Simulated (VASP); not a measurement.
Set up this calculation in VASP 6.6.1, as the native input.

```yaml
Task: relaxation of cell and atoms
Functional: revPBE
Dispersion: D3
Potentials_or_basis: VASP PAW PBE potentials, release 64 (Mg, O)
Cutoff: 600 eV
k_mesh: 6 × 6 × 6
Occupations: fermi-dirac, width 0.05 eV
Spin: no spin polarisation
Further_INCAR_settings: ALGO = Normal; EDIFF = 1e-07; IBRION = 2; EDIFFG = -0.01; NSW = 60; ISIF = 3
```

The structure of MgO2 lies in POSCAR:

```
MgO2
1.0
    4.8286124700      0.0000000000      0.0000000000
    0.0000000000      4.8286124700      0.0000000000
    0.0000000000      0.0000000000      4.8286124700
Mg O
4 8
Direct
    0.0000000000      0.0000000000      0.0000000000
    0.5000000000      0.0000000000      0.5000000000
    0.5000000000      0.5000000000      0.0000000000
    0.0000000000      0.5000000000      0.5000000000
    0.5894244400      0.9105755600      0.0894244400
    0.9105755600      0.0894244400      0.5894244400
    0.0894244400      0.5894244400      0.9105755600
    0.4105755600      0.4105755600      0.4105755600
    0.5894244400      0.5894244400      0.5894244400
    0.9105755600      0.4105755600      0.0894244400
    0.0894244400      0.9105755600      0.4105755600
    0.4105755600      0.0894244400      0.9105755600
```

The cell is a database's computed one.

One way to write it, as run:

INCAR

```
PREC = Accurate ; ENCUT = 600
EDIFF = 1E-7 ; ISMEAR = -1
SIGMA = 0.05 ; LREAL = F
LASPH = T ; NELM = 60
ALGO = Normal ; ISIF = 3
LWAVE = F ; LCHARG = F
GGA = RE ; IVDW = 11
IBRION = 2 ; NSW = 60
EDIFFG = -0.01
```

KPOINTS

```
regular mesh
0
Gamma
  6 6 6
```

Potentials or basis: VASP PAW PBE potentials, release 64 (Mg, O).

Run with:

```sh
$ cat potpaw_PBE.64/Mg/POTCAR potpaw_PBE.64/O/POTCAR > POTCAR
$ mpirun -np 1 vasp_std > vasp.out
```

It gave:

```yaml
Relaxed_volume: 9.78 Å³/atom
Relaxed_cell: a = 4.896 Å, b = 4.896 Å, c = 4.896 Å, α = 90.00°, β = 90.00°, γ = 90.00°
Space_group_after_relaxing_to_0.05_Å: Pa-3 (No. 205)
Energy_gained_by_relaxing: 7.1 meV/atom
Ionic_steps: 5
Pressure_after_relaxing: 0.0 GPa
Band_gap_on_the_k_mesh: 3.82 eV, indirect (least direct gap 3.93 eV)
Dispersion_energy_per_atom: -0.264 eV
```

Caveat: the PAW data sets were made with another functional, which shifts forces and pressure a little.

Run time: 5.4 min on 1 thread of Intel(R) Xeon(R) Platinum 8375C CPU @ 2.90GHz (Ice Lake), on a shared host, peak memory 0.31 GiB.
